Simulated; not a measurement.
Computed with DFT PBE, scalar-relativistic, plane waves, PAW. All cells share a 420 eV cutoff and Γ-centred k meshes spaced at most about 0.3 Å⁻¹ (about 0.25 or finer for metals, 2π included). No spin polarisation.

Each guess is relaxed in cell and atoms at zero pressure, on a coarse mesh first where it starts far from rest and then on a converged one. The steps can't lower the symmetry of the start, but it can rise. Energies are static (0 K, no zero-point motion).

Two unrelaxed guesses for Al2Cu:

A.

```
CELL_PARAMETERS angstrom
4.36205 0.00000 0.00000
-2.18102 3.77764 0.00000
0.00000 0.00000 2.67120
ATOMIC_POSITIONS crystal
Al 0.66667 0.33333 0.66667
Al 0.33333 0.66667 0.33333
Cu 0.00000 0.00000 0.00000
```

B.

```
CELL_PARAMETERS angstrom
0.00000 2.04044 5.68843
1.89614 0.00000 5.68843
1.89614 2.04044 0.00000
ATOMIC_POSITIONS crystal
Al 0.66667 0.66667 0.33333
Al 0.33333 0.33333 0.66667
Cu 0.00000 0.00000 0.00000
```

Question: Do they relax into the same structure? If not, which is lower?

Answer: No. B ends lower, by 126 meV/atom. A: P-3m1 at 14.7 Å³/atom → P-3m1 at 15.3 Å³/atom; B: Fmmm at 14.7 Å³/atom → I4/mmm at 14.7 Å³/atom. Counting all near atoms (those within 1.25 times the shortest distance at each site; a plus sign parts nearer from farther groups), the end of A has Al 3+8, Cu 6+2 and the end of B has Al 12, Cu 12. End of A. Conventional cell: a = 4.196 Å, c = 3.014 Å. Around Al lie 3 Cu at 2.54 Å, 8 Al at 2.85–3.01 Å and 3 Cu at 3.31 Å; around Cu lie 6 Al at 2.54 Å, 2 Cu at 3.01 Å and 6 Al at 3.31 Å. End of B. Conventional cell: a = 2.782 Å, c = 11.378 Å. Al is surrounded by 4 Cu at 2.64 Å and 8 Al at 2.78–2.93 Å; Cu is surrounded by 8 Al at 2.64 Å and 4 Cu at 2.78 Å.

Ends held by symmetry can be saddle points. Neither end is the lowest form computed: that has the fluorite type, space group Fm-3m (No. 225), is reached from a Materials Project cell (its symmetry changed) and lies 93 meV/atom below the better end. Some types were kept out of the candidates beforehand, so the set may lack a known form.
